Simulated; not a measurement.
**A family in space group Pm-3m**

All numbers below come from an electronic-structure code, DFT, PBE, all-electron LAPW, scalar-relativistic.

All cells have space group Pm-3m and are held fixed (conventional cell and sites). Prototypes and MP cells are computed structures that needn't be known or stable phases of these compounds. Gaps are the smallest over the k mesh and a high-symmetry path; Bader charges come from PAW runs of the same cells. Semilocal functionals give too small gaps and can close them; gaps under 0.4 eV may also close off the mesh.

Spin–orbit coupling is left out, though it moves levels of the heavy atoms by tenths of an eV or more.

MgAu: a = 3.26 Å, b = 3.26 Å, c = 3.26 Å; Mg 1b (0.500 0.500 0.500), Au 1a (0.000 0.000 0.000); 11×11×11 mesh, smearing 0.05 eV, COD 9008804, reported
InRh: a = 3.20 Å, b = 3.20 Å, c = 3.20 Å; In 1b (0.500 0.500 0.500), Rh 1a (0.000 0.000 0.000); 13×13×13 mesh, smearing 0.03 eV, COD 1539275, reported
ZnAu: a = 3.15 Å, b = 3.15 Å, c = 3.15 Å; Zn 1b (0.500 0.500 0.500), Au 1a (0.000 0.000 0.000); 12×12×12 mesh, smearing 0.05 eV, COD 1510322, reported
CsAu: a = 4.26 Å, b = 4.26 Å, c = 4.26 Å; Cs 1b (0.500 0.500 0.500), Au 1a (0.000 0.000 0.000); 10×10×10 mesh, smearing 0.05 eV, COD 1517937, measured
YTl: a = 3.75 Å, b = 3.75 Å, c = 3.75 Å; Y 1b (0.500 0.500 0.500), Tl 1a (0.000 0.000 0.000); 11×11×11 mesh, smearing 0.08 eV, COD 1527195, reported
ZnAg: a = 3.16 Å, b = 3.16 Å, c = 3.16 Å; Zn 1b (0.500 0.500 0.500), Ag 1a (0.000 0.000 0.000); 10×10×10 mesh, smearing 0.03 eV, COD 9008800, reported

```tsv
compound	P (GPa)	gap (eV)	Bader charges (e)
InRh	6.4	none	In +0.65, Rh -0.65
ZnAu	4.9	none	Zn +0.58, Au -0.58
CsAu	1.0	0.97	Cs +0.74, Au -0.74
YTl	2.4	none	Y +1.31, Tl -1.31
ZnAg	2.5	none	Zn +0.30, Ag -0.30
```

Task: Predict the row of MgAu (no spin polarisation).

Result: P (GPa): 3.9, gap (eV): none, Bader charges (e): Mg +1.57, Au -1.57.

Run times: 12 timed runs behind this (inputs of 2 atoms) took 9.5 to 67 s of wall time each (median 20 s), on one thread (processor not recorded). The program was a development build.
